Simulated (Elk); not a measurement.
Core levels of Ca

```
Ca
1.0
     1.95603   -3.43269    0.00000
     1.95603    3.43269    0.00000
     0.00000    0.00000    6.48024
Ca
2
Direct
  0.83982 0.16018 0.25000
  0.16018 0.83982 0.75000
```

Atoms are numbered in the order listed.

Structure from Materials Project entry mp-1064227 (possibly hypothetical), not relaxed further.

All numbers below come from DFT, PBE, all-electron APW+lo, Dirac cores, scalar-relativistic bands in Elk 11.2.3 with local patches.

The runs use a Γ-centred 9×9×5 k mesh, Fermi–Dirac smearing of 0.0816 eV, R·Kmax = 8 on the mean sphere radius, lmax = 10, no spin polarisation; local orbitals for empty d or f shells were added to the species files; no run of a second program bears this one out, and levels, gaps and moments can depend on Elk's basis and start.

Levels are Kohn–Sham eigenvalues in eV below the Fermi level. Cores are solved by the Dirac equation on point nuclei, without Breit or QED terms; the bands are scalar-relativistic. These are initial-state values: measured binding energies are usually larger (except deep s levels of the heaviest atoms), while splittings and shifts carry over better.

(1) List the core levels of Ca1.

(2) What are the spin–orbit splittings of the core shells of Ca1?

Answers

(1) 1s 3943.9, 2s 409.17, 2p1/2 332.01, 2p3/2 328.32.

(2) 2p 3.7 eV.

Time and hardware: the Elk run behind this (2 atoms in its input) took 1.9 min of wall time on one thread of Arm Neoverse V2. The command was `OMP_NUM_THREADS=1 elk`. The host was shared, so the time is rough.
